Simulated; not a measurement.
A 7-atom cell of CsLiMoO4 (F-43m) from a materials database, relaxed with r2SCAN. It is cubic, F-43m (No. 216); conventional cell a = 8.414 Å, 21.28 Å³ an atom. Cs has 12 O at 3.50 Å and 4 Li at 3.64 Å; Li has 4 O at 1.88 Å and 4 Cs at 3.64 Å; Mo has 4 O at 1.76 Å; O has 1 Mo at 1.76 Å and 1 Li at 1.88 Å and 3 Cs at 3.50 Å.

```cif
data_structure
_symmetry_space_group_name_H-M 'F-43m'
_symmetry_Int_Tables_number 216
_cell_length_a 8.4142
_cell_length_b 8.4142
_cell_length_c 8.4142
_cell_angle_alpha 90.000
_cell_angle_beta 90.000
_cell_angle_gamma 90.000
_cell_volume 595.72
loop_
_atom_site_label
_atom_site_type_symbol
_atom_site_symmetry_multiplicity
_atom_site_Wyckoff_symbol
_atom_site_fract_x
_atom_site_fract_y
_atom_site_fract_z
_atom_site_occupancy
Cs1 Cs 4 c 0.25000 0.25000 0.25000 1
Li1 Li 4 b 0.50000 0.00000 0.00000 1
Mo1 Mo 4 d 0.25000 0.25000 0.75000 1
O1 O 16 e 0.87099 0.37099 0.12901 1
```

4 runs of a PAW code on this cell differ in the functional (and in the settings that go with it). Levels are in eV from each run's valence top; v1 is the last filled band, c1 the first empty one.

Run A, mean stress +2.1 GPa (compression positive):
```tsv
point	v2	v1	c1	c2
Γ	0.00	0.00	4.67	4.67
X	-0.34	-0.34	4.50	5.08
U	-0.33	-0.26	4.62	5.00
L	-0.46	0.00	4.84	4.84
```

Run B, mean stress 0.0 GPa (compression positive):
```tsv
point	v2	v1	c1	c2
Γ	0.00	0.00	5.06	5.06
X	-0.35	-0.35	4.91	5.47
U	-0.33	-0.26	5.02	5.39
L	-0.47	0.00	5.23	5.23
```

Run C, mean stress -1.1 GPa (compression positive):
```tsv
point	v2	v1	c1	c2
Γ	0.00	0.00	6.11	6.17
X	-0.36	-0.36	5.98	6.63
U	-0.36	-0.27	6.11	6.53
L	-0.49	0.00	6.35	6.35
```

Run D, mean stress -1.1 GPa (compression positive):
```tsv
point	v2	v1	c1	c2
Γ	0.00	0.00	6.86	6.95
X	-0.37	-0.37	6.76	7.41
U	-0.37	-0.28	6.89	7.32
L	-0.49	0.00	7.14	7.14
```

Q: Match the runs to PBE, r2SCAN, HSE06, PBE0.

A: A is PBE, B is r2SCAN, C is HSE06, D is PBE0. In order of the gap: PBE 4.50, r2SCAN 4.91, HSE06 5.98, PBE0 6.76 eV. The stress vanishes for r2SCAN, which relaxed the cell.

The values are computed, spin-unpolarised, and not measurements.

Spin-orbit coupling is left out.

The program warns that its thresholds are loose for a hybrid's stress.

The meshes of the hybrids are coarse, so their gaps aren't converged to the digits shown.

Wall time of the runs with 7 atoms in the input: PBE band structure, 5.8 s; r2SCAN single point, 6 s; PBE relaxation, 12 s; r2SCAN relaxation, 22 s; PBE0 single point, 81 s; HSE06 single point, 82 s. They ran on 4 threads of Arm Neoverse V1. Launch command: `dft run input.yaml --threads 4 --pin off --max-ram 5529MiB --backend cpu --events-out ev --progress --plain --runs-dir out`. This isn't a like-for-like benchmark. The hosts were shared with other jobs. The program was a development build.
